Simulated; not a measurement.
Method: DFT PBE, scalar-relativistic, plane waves, PAW. All cells share a 420 eV cutoff and Γ-centred k meshes spaced at most about 0.3 Å⁻¹ (about 0.25 or finer for metals, 2π included). No spin polarisation in the final relaxations.

These are static total energies at zero pressure. Lower structures may exist.

Problem. Order these relaxed structures of AlNi by energy, lowest first, with the energy over the lowest of them.
A.

```cif
data_structure
_symmetry_space_group_name_H-M 'P-6m2'
_symmetry_Int_Tables_number 187
_cell_length_a 2.7587
_cell_length_b 2.7587
_cell_length_c 3.8182
_cell_angle_alpha 90.000
_cell_angle_beta 90.000
_cell_angle_gamma 120.000
_cell_volume 25.16
loop_
_atom_site_label
_atom_site_type_symbol
_atom_site_symmetry_multiplicity
_atom_site_Wyckoff_symbol
_atom_site_fract_x
_atom_site_fract_y
_atom_site_fract_z
_atom_site_occupancy
Al1 Al 1 a 0.00000 0.00000 0.00000 1
Ni1 Ni 1 f 0.66667 0.33333 0.50000 1
```

B.

```cif
data_structure
_symmetry_space_group_name_H-M 'Fm-3m'
_symmetry_Int_Tables_number 225
_cell_length_a 4.8581
_cell_length_b 4.8581
_cell_length_c 4.8581
_cell_angle_alpha 90.000
_cell_angle_beta 90.000
_cell_angle_gamma 90.000
_cell_volume 114.66
loop_
_atom_site_label
_atom_site_type_symbol
_atom_site_symmetry_multiplicity
_atom_site_Wyckoff_symbol
_atom_site_fract_x
_atom_site_fract_y
_atom_site_fract_z
_atom_site_occupancy
Al1 Al 4 b 0.50000 0.00000 0.00000 1
Ni1 Ni 4 a 0.00000 0.00000 0.00000 1
```

C.

```cif
data_structure
_symmetry_space_group_name_H-M 'Pm-3m'
_symmetry_Int_Tables_number 221
_cell_length_a 2.8929
_cell_length_b 2.8929
_cell_length_c 2.8929
_cell_angle_alpha 90.000
_cell_angle_beta 90.000
_cell_angle_gamma 90.000
_cell_volume 24.21
loop_
_atom_site_label
_atom_site_type_symbol
_atom_site_symmetry_multiplicity
_atom_site_Wyckoff_symbol
_atom_site_fract_x
_atom_site_fract_y
_atom_site_fract_z
_atom_site_occupancy
Al1 Al 1 a 0.00000 0.00000 0.00000 1
Ni1 Ni 1 b 0.50000 0.50000 0.50000 1
```

Solution. C (0 meV/atom), A (186 meV/atom), B (625 meV/atom). Forms: C caesium chloride type, Pm-3m; A Al and Ni ordered on hcp sites, P-6m2; B rock salt type, Fm-3m. Counting all near atoms (those within 1.25 times the shortest distance at each site; a plus sign parts nearer from farther groups): C has Al 8+6, Ni 8+6; A has Al 6+6, Ni 6+6; B has Al 6, Ni 6.

The Pm-3m cell at 12.1 Å³/atom was relaxed from a Materials Project cell. Trial moments died out on the coarse mesh in Pm-3m, P-6m2 and Fm-3m; another magnetic start might hold. With atoms moved at random, Pm-3m came back. Other cells relaxed within their symmetry can be saddle points. The part of the Crystallography Open Database at hand lists AlNi in space group No. 221; sharing a group (Pm-3m) doesn't make a cell the listed structure. Some types were kept out of the candidates beforehand, so the set may lack a known form.

Wall time of the runs with 2 atoms in the input, where recorded: PBE single point (3 runs), 3 to 4.5 s each; PBE cell relaxation (3 runs), 14 s to 1.8 min each. They ran on one thread of Intel Xeon at 2.7 GHz. Launch command: `dft run input.yaml --threads 1 --pin off --max-ram 2560MiB --backend cpu --events-out ev --progress --plain --runs-dir out`. This isn't a like-for-like benchmark. The hosts were shared, and the program was a development build.
